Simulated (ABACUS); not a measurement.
# SiO2 (R32) in ABACUS: settings compared, part 2 of 2

ABACUS 3.10.1. Earlier steps stand in the parts before.

### 3 Relaxation of cell and atoms, PBE+D2

Input file INPUT:

```
INPUT_PARAMETERS
suffix              SiO2
calculation         cell-relax
basis_type          lcao
pseudo_dir          ./
orbital_dir         ./
symmetry            1
dft_functional      pbe
ecutwfc             100
pseudo_rcut         7
nspin               1
nbands              29
ks_solver           genelpa
smearing_method     fd
smearing_sigma      0.00367493
scf_thr             1e-07
scf_nmax            100
mixing_type         broyden
mixing_beta         0.7
cal_force           1
cal_stress          1
vdw_method          d2
vdw_s6              0.75
out_mul             1
relax_nmax          60
force_thr_ev        0.01
relax_method        cg
out_stru            1
stress_thr          0.5
```

Input file STRU:

```
ATOMIC_SPECIES
Si 28.0850 Si.upf
O 15.9990 O.upf

NUMERICAL_ORBITAL
Si_confined-atom_7au_2s2p1d.orb
O_confined-atom_6au_2s2p1d.orb

LATTICE_CONSTANT
1.8897261246

LATTICE_VECTORS
3.9755720963 2.2952976200 2.6165425814
-3.9755720963 2.2952976200 2.6165425814
0.0000000000 -4.5905952400 2.6165425814

ATOMIC_POSITIONS
Direct

Si
0.0
3
0.2843290800 0.5000000000 0.7156709200 1 1 1
0.5000000000 0.7156709200 0.2843290800 1 1 1
0.7156709200 0.2843290800 0.5000000000 1 1 1

O
0.0
6
0.3335183350 0.6664816650 0.0000000000 1 1 1
0.6664816650 0.0000000000 0.3335183350 1 1 1
0.0000000000 0.3335183350 0.6664816650 1 1 1
0.6905117700 0.5000000000 0.3094882300 1 1 1
0.5000000000 0.3094882300 0.6905117700 1 1 1
0.3094882300 0.6905117700 0.5000000000 1 1 1
```

Input file KPT:

```
K_POINTS
0
Gamma
4 4 4 0 0 0
```

Potentials or basis: PseudoDojo NC SR 0.4.1 PBE standard, DZP LCAO (the cutoffs set its grid).

Started as:

```console
$ OMP_NUM_THREADS=1 mpirun -np 4 abacus > log
```

running log:

```text
ABACUS v3.10.1

               Atomic-orbital Based Ab-initio Computation at UStc

 ------------------------------------------------------------------------------------

 READING GENERAL INFORMATION
                           global_out_dir = OUT.SiO2/
                           global_in_card = INPUT
                               pseudo_dir = ./
                              orbital_dir = ./
                                    DSIZE = 4
                                    GSIZE = 1

 READING UNITCELL INFORMATION
                                    ntype = 2
                  lattice constant (Bohr) = 1.88973
              lattice constant (Angstrom) = 1

 READING ATOM TYPE 1
                               atom label = Si
                      L=0, number of zeta = 2
                      L=1, number of zeta = 2
                      L=2, number of zeta = 1
             number of atom for this type = 3

 READING ATOM TYPE 2
                               atom label = O
                      L=0, number of zeta = 2
                      L=1, number of zeta = 2
                      L=2, number of zeta = 1
             number of atom for this type = 6

                        TOTAL ATOM NUMBER = 9
DIRECT COORDINATES
    atom                   x                   y                   z     mag                  vx                  vy                  vz
taud_Si1            0.2843290800        0.5000000000        0.7156709200  0.0000        0.0000000000        0.0000000000        0.0000000000
taud_Si2            0.5000000000        0.7156709200        0.2843290800  0.0000        0.0000000000        0.0000000000        0.0000000000
taud_Si3            0.7156709200        0.2843290800        0.5000000000  0.0000        0.0000000000        0.0000000000        0.0000000000
taud_O1            0.3335183350        0.6664816650        0.0000000000  0.0000        0.0000000000        0.0000000000        0.0000000000
taud_O2            0.6664816650        0.0000000000        0.3335183350  0.0000        0.0000000000        0.0000000000        0.0000000000
taud_O3            0.0000000000        0.3335183350        0.6664816650  0.0000        0.0000000000        0.0000000000        0.0000000000
taud_O4            0.6905117700        0.5000000000        0.3094882300  0.0000        0.0000000000        0.0000000000        0.0000000000
taud_O5            0.5000000000        0.3094882300        0.6905117700  0.0000        0.0000000000        0.0000000000        0.0000000000
taud_O6            0.3094882300        0.6905117700        0.5000000000  0.0000        0.0000000000        0.0000000000        0.0000000000
[... 4 lines left out ...]
 Lattice vectors: (Cartesian coordinate: in unit of a_0)
             +3.97557             +2.2953            +2.61654
             -3.97557             +2.2953            +2.61654
                   +0             -4.5906            +2.61654
 Reciprocal vectors: (Cartesian coordinate: in unit of 2 pi/a_0)
            +0.125768          +0.0726122           +0.127395
            -0.125768          +0.0726122           +0.127395
                   +0           -0.145224           +0.127395
 The esolver type has been set to : ksdft_lcao

                PAO radial cut off (Bohr) = 7

 Read in pseudopotential file is Si.upf
                     pseudopotential type = NC
          exchange-correlation functional = PBE
                 nonlocal core correction = 1
                        valence electrons = 4
                                     lmax = 2
                           number of zeta = 2
                     number of projectors = 6
                           L of projector = 0
[... 5 lines left out ...]
                PAO radial cut off (Bohr) = 7

 Read in pseudopotential file is O.upf
                     pseudopotential type = NC
          exchange-correlation functional = PBE
                 nonlocal core correction = 1
                        valence electrons = 6
                                     lmax = 2
                           number of zeta = 2
                     number of projectors = 5
                           L of projector = 0
                           L of projector = 0
                           L of projector = 1
                           L of projector = 1
                           L of projector = 2
     initial pseudo atomic orbital number = 36

 SETUP THE ELECTRONS NUMBER
            electron number of element Si = 4
      total electron number of element Si = 12
             electron number of element O = 6
       total electron number of element O = 36
            AUTOSET number of electrons:  = 48
                           occupied bands = 24
                                   NLOCAL = 117
[... 64 lines left out ...]
                                       C4 = 0
                                       C6 = 0
                                       S1 = 0
                                       S3 = 0
                                       S4 = 0
                                       S6 = 0
                              POINT GROUP = D_3
                                       C2 = 3
                                       C3 = 2
                                       C4 = 0
                                       C6 = 0
                                       S1 = 0
                                       S3 = 0
                                       S4 = 0
                                       S6 = 0
               POINT GROUP IN SPACE GROUP = D_3

 SETUP K-POINTS
                                    nspin = 1
                   Input type of k points = Monkhorst-Pack(Gamma)
                                   nkstot = 64
                       right hand lattice = 1
(for reciprocal lattice: )
                             BRAVAIS TYPE = 7
                     BRAVAIS LATTICE NAME = 07. Rhombohedral (Trigonal) cell
                                    ibrav = 7
                       right hand lattice = 1
(for k-lattice: )
                             BRAVAIS TYPE = 7
                     BRAVAIS LATTICE NAME = 07. Rhombohedral (Trigonal) cell
                                    ibrav = 7
                       right hand lattice = 1
                        ROTATION MATRICES = 12
                               nkstot_ibz = 13
K-POINTS REDUCTION ACCORDING TO SYMMETRY
     IBZ    DIRECT_X    DIRECT_Y    DIRECT_Z  WEIGHT  ibz2bz
       1  0.00000000  0.00000000  0.00000000  0.0156       0
       2  0.25000000  0.00000000  0.00000000  0.0938       1
       3  0.50000000  0.00000000  0.00000000  0.0469       2
       4  0.25000000  0.25000000  0.00000000  0.0938       5
       5  0.50000000  0.25000000  0.00000000  0.1875       6
       6 -0.25000000  0.25000000  0.00000000  0.0938       7
       7  0.50000000  0.50000000  0.00000000  0.0469      10
       8  0.25000000  0.25000000  0.25000000  0.0312      21
       9  0.50000000  0.25000000  0.25000000  0.0938      22
      10  0.25000000  0.25000000 -0.25000000  0.0938      23
      11  0.50000000  0.50000000  0.25000000  0.0938      26
      12  0.50000000  0.25000000 -0.25000000  0.0938      27
      13  0.50000000  0.50000000  0.50000000  0.0156      42

                               nkstot now = 13
[... K-POINTS DIRECT COORDINATES: 13 rows ...]

           k-point number in this process = 13
       minimum distributed K point number = 13
[... stars of the k points ...]

[... K-POINTS CARTESIAN COORDINATES: 13 rows ...]

[... K-POINTS DIRECT COORDINATES: 13 rows ...]

 SETUP PLANE WAVES FOR WAVE FUNCTIONS
     energy cutoff for wavefunc (unit:Ry) = 100
              fft grid for wave functions = [ 64, 64, 64 ]
                    number of plane waves = 19643
                         number of sticks = 883

 PARALLEL PW FOR WAVE FUNCTIONS
     PROC   COLUMNS(POT)             PW
        1            221           4912
        2            220           4909
        3            221           4911
        4            221           4911
 --------------- sum -------------------
        4            883          19643

 SET NONLOCAL PSEUDOPOTENTIAL PROJECTORS
 SET NONLOCAL PSEUDOPOTENTIAL PROJECTORS
 max number of nonlocal projetors among all species is 6

 -------------------------------------------
 STEP OF RELAXATION : 1
 -------------------------------------------

 SETUP SEARCHING RADIUS FOR PROGRAM TO SEARCH ADJACENT ATOMS
                  longest orb rcut (Bohr) = 7
   longest nonlocal projector rcut (Bohr) = 1.94
                     search radius (Bohr) = 17.9
              searching radius is (Bohr)) = 17.9
         searching radius unit is (Bohr)) = 1.89
                         PeriodicBoundary = 1
                        Radius(unit:lat0) = 9.46
                                   glayer = [ 3, 3, 3 ]
                             glayer_minus = [ 2, 2, 2 ]

Find the coordinate range of the input atom(unit:lat0).
                                  min_tau = [ -17.4, -20.7, -13.1 ]
                                  max_tau = [ 18.6, 20.7, 19.6 ]
                                BoxNumber = [ 5, 5, 5 ]

 SETUP EXTENDED REAL SPACE GRID FOR GRID INTEGRATION
                          real space grid = [ 64, 64, 64 ]
                 big cell numbers in grid = [ 16, 16, 16 ]
             meshcell numbers in big cell = [ 4, 4, 4 ]
                        extended fft grid = [ 12, 12, 12 ]
                dimension of extened grid = [ 41, 41, 41 ]
                            UnitCellTotal = 27
              Atom number in sub-FFT-grid = 9
    Local orbitals number in sub-FFT-grid = 117
                                ParaV.nnr = 38023
                                 init_chg = atomic

 LCAO ALGORITHM --------------- ION=   1  ELEC=   1--------------------------------

 Density error is 0.202623499061
----------------------------------------------------------
     Energy           Rydberg                 eV
----------------------------------------------------------
 E_KohnSham     -223.6373510100      -3042.7422593621
 E_Harris       -206.3066068187      -2806.9453877801
 E_Fermi        0.1341690923         1.8254641506
----------------------------------------------------------
[... 2929 lines left out ...]
 Largest gradient in stress is 0.140735 kbar.
 Threshold is 0.500000 kbar.

 Relaxation is converged!

 --------------------------------------------
 !FINAL_ETOT_IS -3054.2989788887584837 eV
 --------------------------------------------
```

What came out:

| Item | Value |
| --- | --- |
| Free energy | -3054.2990 eV |
| Relaxed volume | 15.98 Å³/atom |
| Relaxed cell | a = 5.283 Å, b = 5.283 Å, c = 5.283 Å, α = 97.03°, β = 97.03°, γ = 97.03° |
| Space group after relaxing (to 0.05 Å) | R32 (No. 155) |
| Energy gained by relaxing | 23.5 meV/atom |
| Ionic steps | 26 |
| Pressure after relaxing | 0.0 GPa |
| Largest force after relaxing | 0.007 eV/Å |
| Mulliken charges | Si +0.37, +0.36; O -0.18, -0.15, -0.13, -0.21, -0.19, -0.24 e |
| Dispersion energy per atom | -0.077 eV |

Forces on the atoms (eV/Å):
```
Si  -0.001 -0.002  0.000
Si  -0.001  0.002  0.000
Si   0.002  0.000  0.000
O   -0.007  0.000  0.000
O    0.004  0.006  0.000
O    0.004 -0.006  0.000
O   -0.003 -0.005  0.000
O   -0.003  0.005  0.000
O    0.005  0.000  0.000
```

The path:
```tsv
step	energy change (eV)	largest force (eV/Å)	pressure (GPa)	volume (Å³)
1	0.0000	1.0899	6.64	143.26
2	0.1821	0.9820	-8.97	157.91
3	-0.1763	0.1737	-0.67	149.03
4	-0.1763	0.1737	-0.67	149.03
5	-0.1852	0.1915	-0.58	148.22
6	-0.1855	0.2433	-0.56	148.07
7	-0.1910	0.1544	-0.26	147.38
8	-0.1935	0.1864	0.13	146.51
9	-0.1964	0.1648	0.13	146.27
10	-0.2036	0.1028	0.10	145.56
11	-0.2048	0.0582	-0.08	145.76
12	-0.2052	0.0618	-0.29	145.98
13	-0.2059	0.0537	-0.20	145.85
14	-0.2062	0.1001	-0.08	145.69
15	-0.2072	0.0830	0.00	145.45
16	-0.2086	0.0974	0.24	144.75
17	-0.2103	0.0543	-0.01	144.59
18	-0.2109	0.0147	-0.24	144.45
19	-0.2115	0.0187	-0.09	144.11
20	-0.2116	0.0216	0.02	143.86
21	-0.2117	0.0117	-0.01	143.86
22	-0.2117	0.0244	-0.04	143.86
23	-0.2117	0.0224	-0.04	143.86
24	-0.2117	0.0163	-0.04	143.85
25	-0.2117	0.0128	-0.03	143.84
26	-0.2117	0.0070	-0.01	143.83
```

Final structure:
```
Si O
1.0
     3.95784    2.28506    2.65051
    -3.95784    2.28506    2.65051
     0.00000   -4.57012    2.65051
Si O
3 6
Direct
  0.28246 0.50000 0.71754
  0.50000 0.71754 0.28246
  0.71754 0.28246 0.50000
  0.32260 0.67740 0.00000
  0.67740 0.00000 0.32260
  0.00000 0.32260 0.67740
  0.69832 0.50000 0.30168
  0.50000 0.30168 0.69832
  0.30168 0.69832 0.50000
```

Caveat: the atomic orbitals were generated for these runs and aren't a published set; Mulliken charges move with the basis; the basis of atomic orbitals isn't converged, which shifts pressures, moduli and gaps.

### 4 Relaxation of cell and atoms, PBE+D3

Edit INPUT of step 3 so:

```diff
@@ -21,4 +21,3 @@
 cal_stress          1
-vdw_method          d2
-vdw_s6              0.75
+vdw_method          d3_0
 out_mul             1
```

STRU is that of step 3.

KPT is that of step 3.

Started as:

```console
$ OMP_NUM_THREADS=1 mpirun -np 4 abacus > log
```

Hardware: 4 MPI ranks of Intel Xeon 6975P-C (Granite Rapids), shared host.

It converged, with:

| Property | Result |
| --- | --- |
| Free energy | -3054.2494 eV |
| Relaxed volume | 15.97 Å³/atom |
| Relaxed cell | a = 5.283 Å, b = 5.283 Å, c = 5.283 Å, α = 97.06°, β = 97.06°, γ = 97.06° |
| Space group after relaxing (to 0.05 Å) | R32 (No. 155) |
| Energy gained by relaxing | 23.0 meV/atom |
| Ionic steps | 51 |
| Pressure after relaxing | 0.0 GPa |
| Largest force after relaxing | 0.009 eV/Å |
| Mulliken charges | Si +0.37, +0.36; O -0.18, -0.15, -0.13, -0.21, -0.19, -0.24 e |
| Dispersion energy per atom | -0.072 eV |

Forces on the atoms (eV/Å):
```
Si  -0.003 -0.005  0.000
Si  -0.003  0.005  0.000
Si   0.005  0.000  0.000
O   -0.009  0.000  0.000
O    0.005  0.008  0.000
O    0.005 -0.008  0.000
O    0.003  0.005  0.000
O    0.003 -0.005  0.000
O   -0.006  0.000  0.000
```

The path:
```tsv
step	energy change (eV)	largest force (eV/Å)	pressure (GPa)	volume (Å³)
1	0.0000	1.0684	6.47	143.26
3	-0.1691	0.1831	-0.69	148.89
5	-0.1786	0.2108	-0.60	148.06
7	-0.1849	0.1623	-0.28	147.22
9	-0.1910	0.1696	0.13	146.05
11	-0.2000	0.0602	-0.08	145.51
13	-0.2013	0.0558	-0.18	145.59
15	-0.2022	0.1100	0.02	145.21
17	-0.2048	0.0645	-0.04	144.75
19	-0.2056	0.0362	-0.24	144.70
21	-0.2059	0.0280	-0.26	144.59
23	-0.2062	0.0252	-0.13	144.42
25	-0.2063	0.0326	-0.06	144.33
27	-0.2065	0.0295	-0.03	144.23
29	-0.2067	0.0285	-0.04	144.15
31	-0.2068	0.0224	-0.03	144.10
33	-0.2069	0.0201	-0.03	144.04
35	-0.2070	0.0221	-0.04	144.01
37	-0.2070	0.0194	-0.03	144.00
39	-0.2070	0.0178	-0.03	143.98
41	-0.2071	0.0165	-0.03	143.95
43	-0.2071	0.0151	-0.02	143.91
45	-0.2072	0.0137	-0.02	143.86
47	-0.2072	0.0150	-0.02	143.80
49	-0.2073	0.0111	-0.02	143.78
51	-0.2073	0.0094	-0.02	143.76
```

Final structure:
```
Si O
1.0
     3.95846    2.28542    2.64840
    -3.95846    2.28542    2.64840
     0.00000   -4.57084    2.64840
Si O
3 6
Direct
  0.28251 0.50000 0.71749
  0.50000 0.71749 0.28251
  0.71749 0.28251 0.50000
  0.32256 0.67744 0.00000
  0.67744 0.00000 0.32256
  0.00000 0.32256 0.67744
  0.69813 0.50000 0.30186
  0.50000 0.30186 0.69813
  0.30186 0.69813 0.50000
```

Caveat: the atomic orbitals were generated for these runs and aren't a published set; Mulliken charges move with the basis; the basis of atomic orbitals isn't converged, which shifts pressures, moduli and gaps.

### 5 Overview

| level | D2 scale factor | pressure (GPa) | relaxed volume (Å³/atom) | largest force (eV/Å) |
| --- | --- | --- | --- | --- |
| PBE | - | 0.0 | 16.26 | 0.01 |
| PBE+D2 | 0.75 | 0.0 | 15.98 | 0.01 |
| PBE+D3 | - | 0.0 | 15.97 | 0.01 |

Alike in all rows: task relaxation of cell and atoms; potentials or basis PseudoDojo NC SR 0.4.1 PBE standard, DZP LCAO (the cutoffs set its grid); no spin polarisation; cell relaxed; k mesh 4 × 4 × 4; cutoff (eV) 1361; smearing fermi-dirac 0.05 eV.

Caveats: the atomic orbitals were generated for these runs and aren't a published set; the basis of atomic orbitals isn't converged, which shifts pressures, moduli and gaps.

Total energies depend on the potentials used, so only differences within one code and one set of settings carry meaning.
